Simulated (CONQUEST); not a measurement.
Crystal: PbAu2.

```xyz
12
Lattice="5.6052 0.0000 0.0000 0.0000 5.6052 0.0000 0.0000 0.0000 7.9270" Properties=species:S:1:pos:R:3 pbc="T T T"
Pb    0.0000    2.8026    1.9817
Pb    2.8026    0.0000    5.9452
Pb    0.0000    0.0000    3.9635
Pb    2.8026    2.8026    0.0000
Au    0.0000    1.4013    6.9361
Au    2.8026    4.2039    2.9726
Au    1.4013    2.8026    4.9544
Au    4.2039    0.0000    0.9909
Au    0.0000    4.2039    6.9361
Au    2.8026    1.4013    2.9726
Au    1.4013    0.0000    0.9909
Au    4.2039    2.8026    4.9544
```

```yaml
Program: CONQUEST 1.3
Task: single point
Functional: PBE
Potentials_or_basis: PseudoDojo NC PBE, DZP, grid cutoff 120 Ha
k_mesh: 5 × 5 × 4
Occupations: fermi-dirac, width 0.05 eV
Spin: no spin polarisation
```

On this cell: pressure 8.7 GPa; largest force zero by symmetry; band gap on the k mesh none (metal or under the smearing width).

The same run follows on a disturbed copy (atoms moved at random, drawn with an rms of 0.05 Å):

```
Pb Au
1.0
     5.60524    0.00000    0.00000
     0.00000    5.60524    0.00000
     0.00000    0.00000    7.92700
Pb Au
4 8
Direct
  0.49647 0.98734 0.75133
  0.99647 0.48734 0.25133
  0.49487 0.50188 0.00075
  0.99487 0.00188 0.50075
  0.01146 0.25150 0.87440
  0.51146 0.75150 0.37440
  0.24443 0.49811 0.63253
  0.74443 0.99811 0.13253
  0.49699 0.24987 0.37556
  0.99699 0.74987 0.87556
  0.24998 0.00433 0.12855
  0.74997 0.50433 0.62855
```

Task: What changes?

Result: The energy (extrapolated to zero smearing) moves by +12.6 meV/atom; pressure 9.2 GPa; largest force 1.159 eV/Å; band gap on the k mesh none (metal or under the smearing width).

Forces in eV/Å, atoms in the order of the input:
```
Pb   0.090  0.283 -0.005
Pb   0.090  0.283 -0.005
Pb   0.159 -0.109  0.055
Pb   0.159 -0.109  0.055
Au  -0.521 -0.496  0.449
Au  -0.521 -0.496  0.449
Au   0.753  0.183 -0.862
Au   0.753  0.183 -0.862
Au  -0.082  0.441  0.509
Au  -0.082  0.441  0.509
Au  -0.382 -0.310 -0.141
Au  -0.382 -0.310 -0.141
```

Caveats: the box holds several primitive cells, so bands are folded and the points are those of the box's own zone; the basis of atomic orbitals isn't converged, which shifts pressures, moduli and gaps; the run breaks the cell's symmetry a little (some runs).

Timing: of two timed runs behind this (PBE single point), the shorter took 3.9 min of wall time and the longer 4.5 min, on one thread of Intel Xeon Platinum 8488C (Sapphire Rapids). Launch command: `OMP_NUM_THREADS=1 Conquest`. The hosts were shared, so the times are rough.
